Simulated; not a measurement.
A plane-wave DFT run (scalar-relativistic PAW potentials unless the input names others): input and command.

```yaml
crystal:
  lattice:
    - [3.3225242949, 0.0, 0.0]
    - [0.0, 4.1668621241, 0.0]
    - [0.0, 0.0, 26.2641153213]
  atoms:
    - { symbol: P, position: [0.5, 0.9280971978, 0.3236354964] }
    - { symbol: P, position: [0.0, 0.5719028022, 0.3236354964] }
    - { symbol: P, position: [0.5, 0.0719028022, 0.4061950995] }
    - { symbol: P, position: [0.0, 0.4280971978, 0.4061950995] }
    - { symbol: P, position: [0.0, 0.8769771122, 0.5136930141] }
    - { symbol: P, position: [0.5, 0.5249245833, 0.5251311446] }
    - { symbol: P, position: [0.0, 0.0541150126, 0.5940920302] }
    - { symbol: P, position: [0.5, 0.458998566, 0.6111200303] }
    - { symbol: "N", position: [0.0, -0.2854451616, 0.6269682193] }
basis:
  ecutwfc: "250 eV"
  precision: f64
kpoints:
  mp_grid: { grid: [9, 7, 1] }
hamiltonian:
  xc: pbe
  dispersion: d3bj
scf:
  occupations: { method: gaussian, width: 0.1 }
  n_extra_bands: 2
  eigensolver: { kind: davidson }
output:
  forces: true
  eigenvalues: true
efield:
  axis: 3
  dipole_correction: true
  ramp_width: 0.04
```

```bash
dft run input.yaml --threads 1 --pin off --max-ram 2560MiB --backend cpu --events-out ev --progress --plain --runs-dir out
```

Abridged log:
```
Warning: basis.ecutwfc = 250 eV is below the records' recommended 420 eV, and the density's cutoff is lower with it unless basis.ecutrho_ratio is high enough to keep the records' density cutoff: compare with a run at a higher cutoff
scf.n_extra_bands = 2 over 23 filled bands (N_el = 45.0): the run solves 25 bands
Pseudopotentials: kind: paw
Pseudopotential: P, paw, valence charge 5, recommended cutoff 420 eV (normal)
Pseudopotential: N, paw, valence charge 5, recommended cutoff 420 eV (normal)
Functional definition: PBE
Crystal: 9 atoms, lattice volume = 363.614 Å³
Basis set: ecut = 250 eV, 3277 PW (Γ), exchange–correlation on 36×48×288 points (8 copies of the dense FFT grid, shifted against one another)
Bands: 25, of which v1, the nominal top of the filled ones, is band 23 counted from 1 (22 counted from 0)
Symmetry: 2 space group operations
Space group: Pm (ITA 6), of the structure as read, at distance tolerance 7.1e-5 Å
k-points: 20 of 63 (time reversal used)
Initial density: superposition of atomic densities (neutral atoms: chi_scale 0, normalization atom), corrected by the library's trained network
Initial wavefunctions: pseudopotential atomic-orbital guess
Functional: x = pbe(κ = 0.804, μ = 0.21951497), c = pbe(β = 0.06672455)
SCF iter   1: F=—  HF=-6428.236686 eV  |F-HF|=—  |Δ(HF+E_count)|=         —  Δρ=8.17e-3  dr2=2.08e-1  ethr=1.77e-3  p=-0.020 e·Å  D=-1.01e-2 V/Å  ΔV_dip=0.26 eV  dr2_dipole=2.46e-2  V_vac-E_F(+/−)=4.75/4.49 eV  ⟨swp⟩=12.3  Hψ=2695  notcnv=1
efield: sawtooth ramp at fractional position 0.9553 (placed from the atoms, in the widest stretch of the axis that holds none; the zero of the levels goes with the place), width 0.0400; the density the first Hamiltonian is built on has a dipole p = -0.020 e·Å; the dipole correction subtracts the counter field D = -1.01e-2 V/Å, which shifts the + side's vacuum level by +0.26 eV against the − side's; the planar-averaged density in the ramp window peaks in size at 1.3e-5 e/Å³
SCF iter   2: F=—  HF=-6428.252770 eV  |F-HF|=—  |Δ(HF+E_count)|=   1.61e-2  Δρ=4.32e-3  dr2=1.11e-1  ethr=4.63e-4  p=-0.042 e·Å  D=-2.08e-2 V/Å  ΔV_dip=0.55 eV  dr2_dipole=3.07e-4  V_vac-E_F(+/−)=5.33/4.78 eV  ⟨swp⟩=6.5  Hψ=1599  notcnv=0
SCF iter   3: F=—  HF=-6428.228858 eV  |F-HF|=—  |Δ(HF+E_count)|=   2.39e-2  Δρ=8.34e-4  dr2=1.29e-2  ethr=2.46e-4  p=-0.053 e·Å  D=-2.66e-2 V/Å  ΔV_dip=0.70 eV  dr2_dipole=7.55e-4  V_vac-E_F(+/−)=5.24/4.54 eV  ⟨swp⟩=4.8  Hψ=1418  notcnv=0
SCF iter   4: F=—  HF=-6428.227021 eV  |F-HF|=—  |Δ(HF+E_count)|=   1.84e-3  Δρ=2.75e-4  dr2=6.77e-4  ethr=1.22e-6  p=-0.044 e·Å  D=-2.18e-2 V/Å  ΔV_dip=0.57 eV  dr2_dipole=1.86e-4  V_vac-E_F(+/−)=5.23/4.66 eV  ⟨swp⟩=3.9  Hψ=2416  notcnv=0
SCF iter   5: F=—  HF=-6428.226966 eV  |F-HF|=—  |Δ(HF+E_count)|=   5.50e-5  Δρ=8.96e-5  dr2=4.67e-5  ethr=7.70e-7  p=-0.046 e·Å  D=-2.31e-2 V/Å  ΔV_dip=0.61 eV  dr2_dipole=1.03e-5  V_vac-E_F(+/−)=5.25/4.64 eV  ⟨swp⟩=3.9  Hψ=1274  notcnv=0
SCF iter   6: F=—  HF=-6428.227124 eV  |F-HF|=—  |Δ(HF+E_count)|=   1.57e-4  Δρ=3.81e-5  dr2=9.14e-6  ethr=5.30e-8  p=-0.047 e·Å  D=-2.33e-2 V/Å  ΔV_dip=0.61 eV  dr2_dipole=4.85e-7  V_vac-E_F(+/−)=5.25/4.64 eV  ⟨swp⟩=4.2  Hψ=1448  notcnv=0
SCF iter   7: F=—  HF=-6428.227135 eV  |F-HF|=—  |Δ(HF+E_count)|=   1.11e-5  Δρ=1.39e-5  dr2=5.24e-7  ethr=1.04e-8  p=-0.047 e·Å  D=-2.34e-2 V/Å  ΔV_dip=0.61 eV  dr2_dipole=3.45e-9  V_vac-E_F(+/−)=5.25/4.64 eV  ⟨swp⟩=3.5  Hψ=1317  notcnv=0
SCF iter   8: F=-6428.227141 eV  HF=-6428.227141 eV  |F-HF|=5.27e-7  |Δ(HF+E_count)|=   5.76e-6  Δρ=4.91e-6  dr2=5.27e-8  ethr=5.95e-10  p=-0.047 e·Å  D=-2.34e-2 V/Å  ΔV_dip=0.61 eV  dr2_dipole=4.96e-10  V_vac-E_F(+/−)=5.25/4.64 eV  ⟨swp⟩=4.2  Hψ=1418  notcnv=0
SCF 1 converged in 8 iterations: F = -6428.227141 eV  dr2 = 5.27e-8
  Residual-converged pass: ⟨swp⟩=4.5  Hψ=1515  notcnv=0  max |occ|·‖R‖ = 6.6e-6 eV (tolerance 6.7e-6 eV) dr2=5.31e-8  dr2_onsite=1.68e-9  max |Δocc| = 1.5e-9
SCF converged after 8 iterations
Free energy (F): -6428.227141 eV
Harris-Foulkes:  -6428.227141 eV  (|F-HF|=5.27e-7)
Internal energy: -6428.220235 eV  (E = F + TS)
E sigma→0 (E₀):  -6428.223688 eV
Entropy (-TS):   -0.006906 eV (-0.767 meV/atom)
Fermi energy:    0.453884 eV
Dipole field:    D = -0.023366 V/Å  (p = -0.046953 e·Å, saw-weighted, corrected)
Work function:   Φ+ = 5.2533 eV   Φ− = 4.6397 eV
Levels:          The Fermi level and band energies are counted from a zero that moves with the ramp; work functions are not
  E_disp       = -2.796758  (pairwise vdW)
--- Forces (eV/Å), atoms counted from 1 ---
  atom   1  P      0.00000000    -0.11617657     0.03771288
  atom   2  P      0.00000000     0.16933290     0.12885393
  atom   3  P      0.00000000    -0.02812595    -0.08474972
  atom   4  P      0.00000000    -0.02912858    -0.08289473
  atom   5  P      0.00000000    -0.04827331     0.02458910
  atom   6  P      0.00000000     0.07606770     0.01837093
  atom   7  P      0.00000000     0.26985706    -0.20574953
  atom   8  P      0.00000000     0.11088968    -0.04078434
  atom   9  N      0.00000000    -0.40443742     0.20457201
```

Apart from outputs and the relaxation, which only the reference makes, the input differs from a reference run on usual settings in basis.ecutwfc: 420 → "250 eV"; scf.n_extra_bands: not typed → 2; scf.eigensolver.kind: not typed → "davidson"; basis.precision: not typed → "f64". The reference, at the same geometry, ended its own course with largest force 0.150 eV/Å (on an atom or along a direction that it held fixed), no gap on the mesh. This run converged in 8 SCF iterations with an energy at zero smearing 268 meV/atom above the reference's, largest force 0.453 eV/Å, no gap on the mesh. Its cutoff is looser than usual, and the result moved.

The run took 19 s on 1 thread of Arm Neoverse V1 (shared host), peak memory 0.33 GiB.